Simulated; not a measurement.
SrCuGe: what symmetry allows forces and stress to be

```
CELL_PARAMETERS angstrom
4.08062 -0.02970 0.00000
-2.06603 3.55701 0.00000
0.00000 0.00000 4.52298
ATOMIC_POSITIONS crystal
Sr 0.58102 0.31438 0.00000
Cu 0.07068 0.00615 0.50000
Ge 0.34830 0.67947 0.50000
```

Level of theory: DFT PBEsol, scalar-relativistic, plane waves, PAW.

Cutoff 420 eV; k points 10×10×8 on the computed 3-atom cell (Γ-centred); Gaussian smearing, width 0.10 eV; no spin polarisation.

This distorted cell has space group Pm, with 2 operations.

Question: Without a calculation: in which directions can each atom feel a force?

Answer: A force must be left unchanged by every operation that keeps its atom in place, so it lies in the space that those operations leave fixed. Atoms that the group maps onto each other feel forces of one size.
```
atom site symmetry operations at the site equivalent to atom allowed force (Cartesian)
 Sr1              m                       2                   1  in the plane normal to (0.00, 0.00, 1.00)
 Cu2              m                       2                   2  in the plane normal to (0.00, 0.00, 1.00)
 Ge3              m                       2                   3  in the plane normal to (0.00, 0.00, 1.00)
```

That leaves 6 independent force components of 9, tied by 2 conditions that the forces sum to zero, so 4 remain. A relaxation in this cell that keeps the symmetry moves the atoms in these directions alone.

Question: And the stress tensor?

Answer: It must be invariant under the point group, which leaves 4 independent components: yz, xz vanish.

Question: Do the computed values obey this?

Answer: Yes. Forces (eV/Å):
```
Sr1  1.076  0.370  0.000
Cu2 -2.472  0.398  0.000
Ge3  1.396 -0.768  0.000
```

Stress (GPa, compression positive, xx yy zz yz xz xy): 6.80 5.55 5.60 0.00 0.00 -4.96. The program imposes the same operations on density, forces and stress, so this confirms the analysis and is no independent test of the calculation.

Timing: the PBEsol single point behind this (3 atoms in its input) needed 87 s (wall time) on one thread (processor not recorded). Launch command: `dft run input.yaml --threads 1 --pin off --max-ram 1331MiB --backend cpu --events-out ev --progress --plain --runs-dir out`. The program was a development build.
